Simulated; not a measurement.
Crystal: CrI2.

```xyz
3
Lattice="3.9355 -1.9735 0.0000 3.9355 1.9735 0.0000 -3.4725 0.0000 7.3139" Properties=species:S:1:pos:R:3 pbc="T T T"
I     4.9204    0.0000    1.6329
I    -0.5220    0.0000    5.6810
Cr    0.0000    0.0000    0.0000
```

The cell comes from a database or a generator and needn't be the stable form of this composition.

| Item | Value |
| --- | --- |
| Program | unnamed code |
| Task | single point |
| Functional | PBE |
| Potentials or basis | built-in PAW |
| Cutoff | 420 eV (not typed: the program's choice for these potentials) |
| k mesh | 8 × 8 × 4 |
| Occupations | fermi-dirac, width 0.05 eV |
| Spin | collinear spin, ferromagnetic start |
| Starting moments | [0.0, 0.0, 3.0] μB |

On this cell: pressure 0.0 GPa; largest force 0.022 eV/Å; net moment 4.00 μB per cell; site moments I -0.03; Cr +3.64 μB; band gap on the k mesh 0.37 eV, indirect (least direct gap 0.57 eV).

The same run follows on a disturbed copy (atoms moved at random, drawn with an rms of 0.05 Å):

```
CELL_PARAMETERS angstrom
3.93545 -1.97348 0.00000
3.93545 1.97348 0.00000
-3.47249 0.00000 7.31390
ATOMIC_POSITIONS crystal
I 0.71332 0.73028 0.22419
I 0.29215 0.26387 0.77713
Cr 0.00219 0.99850 0.99696
```

Task: What changes?

Result: The energy moves by +3.1 meV/atom; pressure 0.1 GPa; largest force 0.213 eV/Å; net moment 4.00 μB per cell; site moments I -0.03; Cr +3.61 μB; band gap on the k mesh 0.39 eV, indirect (least direct gap 0.60 eV).

Forces on the atoms (eV/Å):
```
I   -0.007 -0.149 -0.061
I   -0.049  0.193 -0.076
Cr   0.056 -0.044  0.138
```

Stress tensor (GPa, compression positive):
```
 0.06 -0.37  0.10
-0.37  0.07 -0.78
 0.10 -0.78  0.16
```

Caveats: spin-orbit coupling is left out, which moves the levels of the heavy elements; this functional lacks dispersion, which binds the layers, so the pressure and a relaxed spacing across them are unreliable (some runs).

A k mesh can miss the band edges.

Cost: of two timed runs behind this (PBE single point; inputs of 3 atoms), the shorter took 30 s of wall time and the longer 62 s, on 2 threads of Intel Xeon at 2.7 GHz. Launch command: `dft run input.yaml --threads 2 --pin off --max-ram 5120MiB --backend cpu --events-out ev --progress --plain --runs-dir out`. The hosts were shared with other jobs. The program was a development build.
